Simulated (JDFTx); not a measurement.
Crystal: Er.

```
CELL_PARAMETERS angstrom
3.55880 0.00000 0.00000
-1.77940 3.08201 0.00000
0.00000 0.00000 5.58740
ATOMIC_POSITIONS crystal
Er 0.66667 0.33333 0.75000
Er 0.33333 0.66667 0.25000
```

```yaml
Program: JDFTx 1.7.0 (patched build)
Task: single point
Functional: PBE
Potentials_or_basis: PseudoDojo-SR-PBE-0.4 3+ lanthanide files
Cutoff: 789 eV
Density_cutoff: 6313 eV
k_mesh: 9 × 9 × 5
Occupations: fermi-dirac, width 0.05 eV
Spin: no spin polarisation
```

On this cell: largest force under 0.003 eV/Å; band gap on the k mesh none (metal or under the smearing width).

The same run follows on a disturbed copy (atoms moved at random, drawn with an rms of 0.05 Å):

```
CELL_PARAMETERS angstrom
3.55880 0.00000 0.00000
-1.77940 3.08201 0.00000
0.00000 0.00000 5.58740
ATOMIC_POSITIONS crystal
Er 0.67006 0.34410 0.75289
Er 0.33520 0.66240 0.25274
```

Task: What changes?

Result: The energy (extrapolated to zero smearing) moves by +1.0 meV/atom; largest force 0.075 eV/Å; band gap on the k mesh none (metal or under the smearing width).

Forces in eV/Å, atoms in the order of the input:
```
Er   0.033 -0.067 -0.003
Er  -0.033  0.067  0.003
```

Caveats: the empty levels aren't tightly converged; the 4f electrons are frozen in the core as for a trivalent ion, so they carry no moment and show no levels.

Time and hardware: of two timed runs behind this (PBE single point; inputs of 2 atoms), the shorter took 92 s of wall time and the longer 8.2 min, on one thread of Arm Neoverse V1. Launch command: `jdftx -c 1 -i Er.in -o Er.out`. The hosts were shared, so the times are rough.
